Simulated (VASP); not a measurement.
A run of VASP 6.6.1 is set up as follows.

File INCAR:

```
SYSTEM = TiB
  PREC = Accurate
  ENCUT = 520
  EDIFF = 1E-6
  ISMEAR = 0
  SIGMA = 0.1
  LREAL = .False.
  LASPH = .True.
  NELM = 80
  ALGO = Normal
  ISIF = 2
  LWAVE = .False.
  LCHARG = .False.
  GGA = PE
  NBANDS = 14
```

KPOINTS

```
Automatic mesh
0
Gamma
  8 8 8
  0 0 0
```

File POSCAR:

```
TiB
1.0
    0.0000000000      2.1010000000      2.1010000000
    2.1010000000      0.0000000000      2.1010000000
    2.1010000000      2.1010000000      0.0000000000
Ti B
1 1
Direct
    0.7500000000      0.7500000000      0.7500000000
    0.0000000000      0.0000000000      0.0000000000
```

Potentials or basis: VASP PAW PBE potentials, release 64 (Ti_sv, B).

The run is started by

```bash
$ cat potpaw_PBE.64/Ti_sv/POTCAR potpaw_PBE.64/B/POTCAR > POTCAR
$ mpirun -np 1 vasp_std > vasp.out
```

Task: Predict the band gap on the k mesh.

Result: None (metal or under the smearing width).

Task: Estimate the pressure.

Result: 119.5 GPa.

Caveat: the pressure on the cell as given is tens of GPa.

Run time: the PBE single point behind this (2 atoms in its input) needed 4.2 s (wall time) on one MPI rank of Intel Xeon 6975P-C (Granite Rapids). The host was shared with other jobs, which can slow a run.
